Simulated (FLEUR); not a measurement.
# MoRu (P-6m2) in FLEUR: notebook

One crystal, MoRu, is run at these levels: PBEsol; tasks: single point.

Program: FLEUR MaX-R8.1 (later development tree). These are calculated values, not measurements. Logs are shortened: lines on timing, memory, paths and dates and some standing lists are left out, and cuts for length are marked.

## 1. The structure

It takes space group P-6m2 (No. 187, hexagonal). The conventional cell has a = 2.867 Å, b = 2.867 Å, c = 4.608 Å, α = 90.00°, β = 90.00°, γ = 120.00°. Ru (site symmetry -6m2) is surrounded by 6 Mo at 2.84 Å and 6 Ru at 2.87 Å. Around Mo (site symmetry -6m2) lie 6 Ru at 2.84 Å and 6 Mo at 2.87 Å.

The cell comes from a database or a generator and needn't be the stable form of this composition.

## 2. Single point, PBEsol

File inp.xml:

```xml
<?xml version="1.0" encoding="UTF-8" standalone="no"?>
<fleurInput fleurInputVersion="0.39">
   <comment>
      MoRu                                                                                                
   </comment>
   <calculationSetup>
      <cutoffs Kmax="4.43" Gmax="13.7" GmaxXC="13.7" numbands="0"/>
      <scfLoop itmax="60" minDistance="0.00001" maxIterBroyd="15" imix="Anderson" alpha="0.05" precondParam="0.0" spinf="2.0" sdNocoIR="T"/>
      <coreElectrons ctail="T" frcor="F" kcrel="0" coretail_lmax="0"/>
      <xcFunctional name="PBEs" relativisticCorrections="F"/>
      <magnetism jspins="1"/>
      <soc l_soc="F" theta="0.0" phi="0.0" spav="F"/>
      <expertModes spex="0" secvar="F"/>
      <geometryOptimization l_f="F" forcealpha="1.0" forcemix="BFGS" epsdisp="0.00001" epsforce="0.00001"/>
      <ldaU l_linMix="F" mixParam="0.05" spinf="1.0"/>
   </calculationSetup>
   <cell>
      <bzIntegration valenceElectrons="30.0" mode="hist" fermiSmearingEnergy="0.00183747">
         <kPointListSelection listName="default-1"/>
         <!-- k-points included here -->
         <xi:include xmlns:xi="http://www.w3.org/2001/XInclude" href="kpts.xml"> </xi:include>
      </bzIntegration>
      <!-- symmetry operations included here -->
      <xi:include xmlns:xi="http://www.w3.org/2001/XInclude" href="sym.xml"> </xi:include>
      <bulkLattice scale="1.0">
         <bravaisMatrix>
            <row-1>    5.4179772053457640     0.0000000000000000     0.0000000000000000</row-1>
            <row-2>   -2.7089886025783958     4.6921058970569964     0.0000000000000000</row-2>
            <row-3>    0.0000000000000000     0.0000000000000000     8.7074724351305992</row-3>
         </bravaisMatrix>
      </bulkLattice>
   </cell>
   <atomSpecies>
      <species name="Ruthenium (Ru)" element="Ru" atomicNumber="44">
         <mtSphere radius="2.21" gridPoints="819" logIncrement="0.016"/>
[... 17 lines left out ...]
         <atomicCutoffs lmax="10" lnonsphr="10"/>
         <electronConfig flipSpins="F">
            <coreConfig>(1s1/2) (2s1/2) (2p1/2) (2p3/2) (3s1/2) (3p1/2) (3p3/2) (3d3/2) (3d5/2)</coreConfig>
            <valenceConfig>(4s1/2) (4p1/2) (4p3/2) (5s1/2) (4d3/2) (4d5/2)</valenceConfig>
            <stateOccupation state="(5s1/2)" spinUp="0.500000" spinDown="0.500000"/>
            <stateOccupation state="(4d3/2)" spinUp="1.000000" spinDown="1.000000"/>
            <stateOccupation state="(4d5/2)" spinUp="1.500000" spinDown="1.500000"/>
         </electronConfig>
         <energyParameters s="5" p="5" d="4" f="4"/>
         <lo type="SCLO" l="0" n="4" eDeriv="0"/>
         <lo type="SCLO" l="1" n="4" eDeriv="0"/>
         <lo type="SCLO" l="1" n="4" eDeriv="1"/>
         <lo type="SCLO" l="2" n="4" eDeriv="2"/>
         <lo type="SCLO" l="3" n="4" eDeriv="2"/>
      </species>
   </atomSpecies>
   <atomGroups>
      <atomGroup species="Ruthenium (Ru)">
         <relPos label="                   1">1.000/3.000 -1.000/3.000 1.000/2.000</relPos>
         <force calculate="T" relaxXYZ="TTT"/>
      </atomGroup>
      <atomGroup species="Molybdenum (Mo)">
         <relPos label="                   2">-1.000/3.000 1.000/3.000 .0000000000</relPos>
         <force calculate="T" relaxXYZ="TTT"/>
      </atomGroup>
   </atomGroups>
   <output dos="F" band="F" slice="F">
      <checks vchk="F" cdinf="F"/>
      <bandDOS minEnergy="-.5*Htr" maxEnergy="0.5*Htr" sigma="0.015" storeEVData="T"/>
      <vacuumDOS vacdos="F" integ="F" star="F" nstars="0" locx1="0.0" locy1="0.0" locx2="0.0" locy2="0.0" nstm="0" tworkf="0.0"/>
      <unfoldingBand unfoldBand="F" supercellX="1" supercellY="1" supercellZ="1"/>
      <plotting iplot="0" polar="F">
         <plot TwoD="T" vec1="  1.0  0.0  0.0" vec2="  0.0  1.0  0.0" vec3="  0.0  0.0  1.0" zero="  0.0  0.0  0.0" file="plot"/>
      </plotting>
      <chargeDensitySlicing numkpt="0" minEigenval="0.0" maxEigenval="0.0" nnne="0" pallst="F"/>
      <specialOutput eonly="F"/>
      <moessbauerParams electricFieldGradient="T" isomerShift="T" coreHyperfine="T" valenceHyperfine="T"/>
      <magneticCircularDichroism mcd="F" energyLo="-10.0" energyUp="0.0"/>
   </output>
  <!-- We include the file relax.xml here to enable relaxations (see documentation) -->
  <xi:include xmlns:xi="http://www.w3.org/2001/XInclude" href="relax.xml"> <xi:fallback/> </xi:include>
</fleurInput>
```

File crystal.txt:

```
MoRu
&input cartesian=F /
2.8670700663  0.0000000000  0.0000000000
-1.4335350331  2.4829555119  0.0000000000
0.0000000000  0.0000000000  4.6077959773
1.8897261246
1.0 1.0 1.0

2
44 0.3333333333  0.6666666667  0.5000000000
42 0.6666666666  0.3333333334  0.0000000000

&kpt div1=11 div2=11 div3=6 gamma=T /
```

Potentials or basis: all-electron, FLAPW.

Started as:

```bash
> inpgen -f crystal.txt -profile fastHighL
> # inp.xml edited to the form shown
> fleur_MPI
```

Log:

```text
Welcome to FLEUR        (www.flapw.de)
      MaX-Release 8.1          (www.max-centre.eu)

 ========== k-point set info ==========
 Selected k-point list: default-1
 k-point list type: mesh
 11 x 11 x 6
 Number of k points: 64

 ------------Calculation Setup---------------------------
 Number of MPI-tasks      :            1
 Number of PE/node        :            1
 Number of OMP-threads    :            1
 Most efficient MPI parallelization for:
           1           2           4           8          16          32          64
 Additional eigenvalue parallelization possible
 Number of basis functions:          406
 Approximate size of matrices (H+S) per k-point:         0.005 GB
 --------------------------------------------------------
 Iteration:     1   Distance:      17.78399002 me/bohr^3
 Iteration:     2   Distance:      15.86611633 me/bohr^3
 Iteration:     3   Distance:       5.29292061 me/bohr^3
 Iteration:     4   Distance:       4.21999592 me/bohr^3
 Iteration:     5   Distance:       2.26378094 me/bohr^3
 Iteration:     6   Distance:       1.44489333 me/bohr^3
 Iteration:     7   Distance:       0.57343213 me/bohr^3
 Iteration:     8   Distance:       0.29233082 me/bohr^3
 Iteration:     9   Distance:       0.09242264 me/bohr^3
 Iteration:    10   Distance:       0.03144829 me/bohr^3
 Iteration:    11   Distance:       0.01017605 me/bohr^3
 Iteration:    12   Distance:       0.00524383 me/bohr^3
 Iteration:    13   Distance:       0.00073797 me/bohr^3
 Iteration:    14   Distance:       0.00092915 me/bohr^3
 Iteration:    15   Distance:       0.00007325 me/bohr^3
 Iteration:    16   Distance:       0.00006393 me/bohr^3
 Iteration:    17   Distance:       0.00005566 me/bohr^3
 Iteration:    18   Distance:       0.00001673 me/bohr^3
 Iteration:    19   Distance:       0.00000380 me/bohr^3

 ********************************************************************
 Run finished successfully
 Stop message:
   all done
 ********************************************************************
```

Wall time 2.4 min (1 thread of Intel Xeon Platinum 8259CL at 2.50GHz (Skylake/Cascade Lake), shared host); peak memory 0.09 GiB.

What came out:

- Free energy: -233391.8602 eV
- Band gap on the k mesh: none (metal or under the smearing width)
- Valence electrons inside the program's atomic spheres: Ru 13.57; Mo 11.17 (radii Ru 2.21, Mo 2.21 bohr)

Core levels (eV from the Fermi level):
```csv
atom,levels
1 Ru,"1s1/2 -21909.4, 2s1/2 -3146.7, 2p1/2 -2907.8, 2p3/2 -2776.9, 3s1/2 -550.8, 3p1/2 -458.2, 3p3/2 -436.0, 3d3/2 -271.9, 3d5/2 -267.5"
2 Mo,"1s1/2 -19797.4, 2s1/2 -2793.0, 2p1/2 -2569.6, 2p3/2 -2463.1, 3s1/2 -472.4, 3p1/2 -387.4, 3p3/2 -369.9, 3d3/2 -219.5, 3d5/2 -216.2"
```

## 3. Single point, PBEsol

This run uses another cell than the first one, of 15.66 Å³/atom, 0.955 times its volume.

Changes to inp.xml since step 2:

```diff
@@ -26,5 +26,5 @@
          <bravaisMatrix>
-            <row-1>    5.4179772053457640     0.0000000000000000     0.0000000000000000</row-1>
-            <row-2>   -2.7089886025783958     4.6921058970569964     0.0000000000000000</row-2>
-            <row-3>    0.0000000000000000     0.0000000000000000     8.7074724351305992</row-3>
+            <row-1>    5.3346104514673822     0.0000000000000000     0.0000000000000000</row-1>
+            <row-2>   -2.6673052257336911     4.6199081702609304     0.0000000000000000</row-2>
+            <row-3>    0.0000000000000000     0.0000000000000000     8.5734900127242231</row-3>
          </bravaisMatrix>
@@ -34,3 +34,3 @@
       <species name="Ruthenium (Ru)" element="Ru" atomicNumber="44">
-         <mtSphere radius="2.21" gridPoints="819" logIncrement="0.016"/>
+         <mtSphere radius="2.21" gridPoints="807" logIncrement="0.016"/>
          <atomicCutoffs lmax="10" lnonsphr="10"/>
@@ -51,3 +51,3 @@
       <species name="Molybdenum (Mo)" element="Mo" atomicNumber="42">
-         <mtSphere radius="2.21" gridPoints="819" logIncrement="0.016"/>
+         <mtSphere radius="2.21" gridPoints="807" logIncrement="0.016"/>
          <atomicCutoffs lmax="10" lnonsphr="10"/>
```

File crystal.txt:

```
MoRu
&input cartesian=F /
2.8229542800  0.0000000000  0.0000000000
-1.4114771400  2.4447501202  0.0000000000
0.0000000000  0.0000000000  4.5368955327
1.8897261246
1.0 1.0 1.0

2
44 0.3333333333  0.6666666667  0.5000000000
42 0.6666666666  0.3333333334  0.0000000000

&kpt div1=11 div2=11 div3=6 gamma=T /
```

Potentials or basis: all-electron, FLAPW.

Started as:

```bash
> inpgen -f crystal.txt -profile fastHighL
> # inp.xml edited to the form shown
> fleur_MPI
```

Log:

```text
Welcome to FLEUR        (www.flapw.de)
      MaX-Release 8.1          (www.max-centre.eu)

 ========== k-point set info ==========
 Selected k-point list: default-1
 k-point list type: mesh
 11 x 11 x 6
 Number of k points: 64

 ------------Calculation Setup---------------------------
 Number of MPI-tasks      :            1
 Number of PE/node        :            1
 Number of OMP-threads    :            1
 Most efficient MPI parallelization for:
           1           2           4           8          16          32          64
 Additional eigenvalue parallelization possible
 Number of basis functions:          394
 Approximate size of matrices (H+S) per k-point:         0.005 GB
 --------------------------------------------------------
 Iteration:     1   Distance:      17.86470050 me/bohr^3
 Iteration:     2   Distance:      15.91258527 me/bohr^3
 Iteration:     3   Distance:       5.92386841 me/bohr^3
 Iteration:     4   Distance:       4.65237748 me/bohr^3
 Iteration:     5   Distance:       6.73521407 me/bohr^3
 Iteration:     6   Distance:       1.52207248 me/bohr^3
 Iteration:     7   Distance:       1.27230196 me/bohr^3
 Iteration:     8   Distance:       0.24071450 me/bohr^3
 Iteration:     9   Distance:       0.46499872 me/bohr^3
 Iteration:    10   Distance:       0.04220227 me/bohr^3
 Iteration:    11   Distance:       0.05256773 me/bohr^3
 Iteration:    12   Distance:       0.00836757 me/bohr^3
 Iteration:    13   Distance:       0.00546767 me/bohr^3
 Iteration:    14   Distance:       0.00139770 me/bohr^3
 Iteration:    15   Distance:       0.00049284 me/bohr^3
 Iteration:    16   Distance:       0.00024396 me/bohr^3
 Iteration:    17   Distance:       0.00016370 me/bohr^3
 Iteration:    18   Distance:       0.00004673 me/bohr^3
 Iteration:    19   Distance:       0.00001177 me/bohr^3
 Iteration:    20   Distance:       0.00000204 me/bohr^3

 ********************************************************************
 Run finished successfully
 Stop message:
   all done
 ********************************************************************
```

Run time: 2.3 min. Hardware: 1 thread of Intel Xeon Platinum 8259CL at 2.50GHz (Skylake/Cascade Lake), shared host; peak memory 0.08 GiB.

Results:

```
Free energy                                           : -233392.1067 eV
Band gap on the k mesh                                : none (metal or under the smearing width)
Valence electrons inside the program's atomic spheres : Ru 13.62; Mo 11.22 (radii Ru 2.21, Mo 2.21 bohr)
```

Levels at points of the mesh, in eV from the Fermi level:
| k point | band 12 | band 13 | band 14 | band 15 | band 16 | band 17 | band 18 | band 19 |
| --- | --- | --- | --- | --- | --- | --- | --- | --- |
| (0.00, 0.00, 0.00) | -1.64 | -1.24 | -0.29 | -0.29 | -0.24 | -0.24 | 1.50 | 2.75 |
| (0.00, 0.00, 0.50) | -1.82 | -1.82 | -1.28 | -1.14 | -1.14 | 1.23 | 1.23 | 2.57 |

Core levels (eV from the Fermi level):
```
atom                                                                                                                             levels
1 Ru  1s1/2 -21909.4, 2s1/2 -3146.6, 2p1/2 -2907.7, 2p3/2 -2776.9, 3s1/2 -550.8, 3p1/2 -458.2, 3p3/2 -436.0, 3d3/2 -271.9, 3d5/2 -267.5
2 Mo  1s1/2 -19797.3, 2s1/2 -2792.9, 2p1/2 -2569.5, 2p3/2 -2463.0, 3s1/2 -472.3, 3p1/2 -387.3, 3p3/2 -369.8, 3d3/2 -219.4, 3d5/2 -216.1
```

## 4. Single point, PBEsol

This run uses another cell than the first one, of 14.91 Å³/atom, 0.909 times its volume.

Changes to inp.xml since step 3:

```diff
@@ -26,5 +26,5 @@
          <bravaisMatrix>
-            <row-1>    5.3346104514673822     0.0000000000000000     0.0000000000000000</row-1>
-            <row-2>   -2.6673052257336911     4.6199081702609304     0.0000000000000000</row-2>
-            <row-3>    0.0000000000000000     0.0000000000000000     8.5734900127242231</row-3>
+            <row-1>    5.2485532988517791     0.0000000000000000     0.0000000000000000</row-1>
+            <row-2>   -2.6242766494258896     4.5453804899548116     0.0000000000000000</row-2>
+            <row-3>    0.0000000000000000     0.0000000000000000     8.4351837304598920</row-3>
          </bravaisMatrix>
@@ -34,3 +34,3 @@
       <species name="Ruthenium (Ru)" element="Ru" atomicNumber="44">
-         <mtSphere radius="2.21" gridPoints="807" logIncrement="0.016"/>
+         <mtSphere radius="2.21" gridPoints="797" logIncrement="0.016"/>
          <atomicCutoffs lmax="10" lnonsphr="10"/>
@@ -51,3 +51,3 @@
       <species name="Molybdenum (Mo)" element="Mo" atomicNumber="42">
-         <mtSphere radius="2.21" gridPoints="807" logIncrement="0.016"/>
+         <mtSphere radius="2.21" gridPoints="797" logIncrement="0.016"/>
          <atomicCutoffs lmax="10" lnonsphr="10"/>
```

File crystal.txt:

```
MoRu
&input cartesian=F /
2.7774147960  0.0000000000  0.0000000000
-1.3887073980  2.4053117702  0.0000000000
0.0000000000  0.0000000000  4.4637070000
1.8897261246
1.0 1.0 1.0

2
44 0.3333333333  0.6666666667  0.5000000000
42 0.6666666666  0.3333333334  0.0000000000

&kpt div1=11 div2=11 div3=6 gamma=T /
```

Started as:

```bash
> inpgen -f crystal.txt -profile fastHighL
> # inp.xml edited to the form shown
> fleur_MPI
```

It took 2 min on 1 thread of Intel Xeon Platinum 8259CL at 2.50GHz (Skylake/Cascade Lake), shared host; peak memory 0.08 GiB.

Results (log left out):

* Free energy: -233392.2652 eV
* Band gap on the k mesh: none (metal or under the smearing width)
* Valence electrons inside the program's atomic spheres: Ru 13.68; Mo 11.29 (radii Ru 2.21, Mo 2.21 bohr)

Levels at points of the mesh, in eV from the Fermi level:
| k point | band 11 | band 12 | band 13 | band 14 | band 15 | band 16 | band 17 | band 18 | band 19 | band 20 |
| --- | --- | --- | --- | --- | --- | --- | --- | --- | --- | --- |
| (0.00, 0.00, 0.00) | -1.77 | -1.77 | -1.35 | -0.32 | -0.32 | -0.28 | -0.28 | 1.61 | 2.93 | 2.93 |
| (0.00, 0.00, 0.50) | -2.13 | -1.96 | -1.96 | -1.37 | -1.24 | -1.24 | 1.32 | 1.32 | 2.75 | 2.75 |

Core levels (eV from the Fermi level):
```tsv
atom	levels
1 Ru	1s1/2 -21909.4, 2s1/2 -3146.6, 2p1/2 -2907.7, 2p3/2 -2776.9, 3s1/2 -550.8, 3p1/2 -458.2, 3p3/2 -436.0, 3d3/2 -271.8, 3d5/2 -267.5
2 Mo	1s1/2 -19797.1, 2s1/2 -2792.7, 2p1/2 -2569.3, 2p3/2 -2462.9, 3s1/2 -472.1, 3p1/2 -387.2, 3p3/2 -369.6, 3d3/2 -219.3, 3d5/2 -216.0
```

## 5. Single point, PBEsol

This run uses another cell than the first one, of 14.16 Å³/atom, 0.864 times its volume.

Changes to inp.xml since step 4:

```diff
@@ -26,5 +26,5 @@
          <bravaisMatrix>
-            <row-1>    5.2485532988517791     0.0000000000000000     0.0000000000000000</row-1>
-            <row-2>   -2.6242766494258896     4.5453804899548116     0.0000000000000000</row-2>
-            <row-3>    0.0000000000000000     0.0000000000000000     8.4351837304598920</row-3>
+            <row-1>    5.1595775795100245     0.0000000000000000     0.0000000000000000</row-1>
+            <row-2>   -2.5797887897550122     4.4683252567374492     0.0000000000000000</row-2>
+            <row-3>    0.0000000000000000     0.0000000000000000     8.2921868898177156</row-3>
          </bravaisMatrix>
@@ -34,4 +34,4 @@
       <species name="Ruthenium (Ru)" element="Ru" atomicNumber="44">
-         <mtSphere radius="2.21" gridPoints="797" logIncrement="0.016"/>
-         <atomicCutoffs lmax="10" lnonsphr="10"/>
+         <mtSphere radius="2.21" gridPoints="781" logIncrement="0.016"/>
+         <atomicCutoffs lmax="9" lnonsphr="9"/>
          <electronConfig flipSpins="F">
@@ -51,4 +51,4 @@
       <species name="Molybdenum (Mo)" element="Mo" atomicNumber="42">
-         <mtSphere radius="2.21" gridPoints="797" logIncrement="0.016"/>
-         <atomicCutoffs lmax="10" lnonsphr="10"/>
+         <mtSphere radius="2.21" gridPoints="781" logIncrement="0.016"/>
+         <atomicCutoffs lmax="9" lnonsphr="9"/>
          <electronConfig flipSpins="F">
```

File crystal.txt:

```
MoRu
&input cartesian=F /
2.7303308730  0.0000000000  0.0000000000
-1.3651654365  2.3645358968  0.0000000000
0.0000000000  0.0000000000  4.3880363307
1.8897261246
1.0 1.0 1.0

2
44 0.3333333333  0.6666666667  0.5000000000
42 0.6666666666  0.3333333334  0.0000000000

&kpt div1=11 div2=11 div3=6 gamma=T /
```

Started as:

```bash
> inpgen -f crystal.txt -profile fastHighL
> # inp.xml edited to the form shown
> fleur_MPI
```

It took 1.7 min on 1 thread of Intel Xeon Platinum 8259CL at 2.50GHz (Skylake/Cascade Lake), shared host; peak memory 0.07 GiB.

The run converged. Its results:

```yaml
Free_energy: -233392.3062 eV
Band_gap_on_the_k_mesh: none (metal or under the smearing width)
Valence_electrons_inside_the_program's_atomic_spheres: Ru 13.75; Mo 11.36 (radii Ru 2.21, Mo 2.21 bohr)
```

Levels at points of the mesh, in eV from the Fermi level:
```
           k point  band 12  band 13  band 14  band 15  band 16  band 17  band 18  band 19
(0.00, 0.00, 0.00)    -1.92    -1.47    -0.36    -0.36    -0.33    -0.33     1.76     3.12
(0.00, 0.00, 0.50)    -2.13    -2.13    -1.47    -1.36    -1.36     1.41     1.41     2.93
```

Core levels (eV from the Fermi level):
```tsv
atom	levels
1 Ru	1s1/2 -21909.4, 2s1/2 -3146.6, 2p1/2 -2907.7, 2p3/2 -2776.9, 3s1/2 -550.8, 3p1/2 -458.2, 3p3/2 -436.0, 3d3/2 -271.8, 3d5/2 -267.5
2 Mo	1s1/2 -19796.9, 2s1/2 -2792.6, 2p1/2 -2569.2, 2p3/2 -2462.7, 3s1/2 -472.0, 3p1/2 -387.0, 3p3/2 -369.5, 3d3/2 -219.1, 3d5/2 -215.8
```

## 6. Overview

```csv
cell,lmax,lnonsphr,gap on the mesh (eV)
"P-6m2, 16.4 Å³/atom","Ru 10, Mo 10","Ru 10, Mo 10",none
"P-6m2, 15.66 Å³/atom","Ru 10, Mo 10","Ru 10, Mo 10",none
"P-6m2, 14.91 Å³/atom","Ru 10, Mo 10","Ru 10, Mo 10",none
"P-6m2, 14.16 Å³/atom","Ru 9, Mo 9","Ru 9, Mo 9",none
```

Alike in all rows: task single point; level PBEsol; potentials or basis all-electron, FLAPW; no spin polarisation; k mesh 11 × 11 × 6; smearing fermi-dirac 0.05 eV; kmax 4.43 1/bohr.

Every run on the cell as given and a fine mesh finds a metal.

Compare energies only between runs with the same functional and basis.
